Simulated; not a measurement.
# SiGe: what symmetry allows forces and stress to be

```xyz
4
Lattice="3.9045 0.0000 0.0000 -1.9522 3.3814 0.0000 0.0000 0.0000 6.4508" Properties=species:S:1:pos:R:3 pbc="T T T"
Si    1.9522    1.1271    6.0169
Si    0.0000    2.2542    2.4165
Ge    1.9522    1.1271    3.2279
Ge    0.0000    2.2542    0.0025
```

Method: DFT PBE, scalar-relativistic, plane waves, PAW.

Cutoff 420 eV; k points 12×12×6 on the computed 4-atom cell (Γ-centred); Gaussian smearing, width 0.05 eV; no spin polarisation.

This distorted cell has space group P3m1, with 6 operations.

**Question.** Without a calculation: in which directions can each atom feel a force?

**Answer.** A force must be left unchanged by every operation that keeps its atom in place, so it lies in the space that those operations leave fixed. Atoms that the group maps onto each other feel forces of one size.
```csv
atom,site symmetry,operations at the site,equivalent to atom,allowed force (Cartesian)
Si1,3m.,6,1,"along (0.00, 0.00, 1.00)"
Si2,3m.,6,2,"along (0.00, 0.00, 1.00)"
Ge3,3m.,6,3,"along (0.00, 0.00, 1.00)"
Ge4,3m.,6,4,"along (0.00, 0.00, 1.00)"
```

That leaves 4 independent force components of 12, tied by 1 condition that the forces sum to zero, so 3 remain. A relaxation in this cell that keeps the symmetry moves the atoms in these directions alone.

**Question.** And the stress tensor?

**Answer.** It must be invariant under the point group, which leaves 2 independent components: yz, xz, xy vanish; xx = yy.

**Question.** Do the computed values obey this?

**Answer.** Yes. Forces (eV/Å):
```
Si1  0.000  0.000 -2.872
Si2  0.000  0.000  0.598
Ge3  0.000  0.000  1.212
Ge4  0.000  0.000  1.062
```

Stress (GPa, compression positive, xx yy zz yz xz xy): 6.56 6.56 -0.61 0.00 0.00 0.00. The program imposes the same operations on density, forces and stress, so this confirms the analysis and is no independent test of the calculation.

Time and hardware: the PBE single point behind this (4 atoms in its input) took 56 s of wall time on one thread (processor not recorded). The command was `dft run input.yaml --threads 1 --pin off --max-ram 1331MiB --backend cpu --events-out ev --progress --plain --runs-dir out`. The program was a development build.
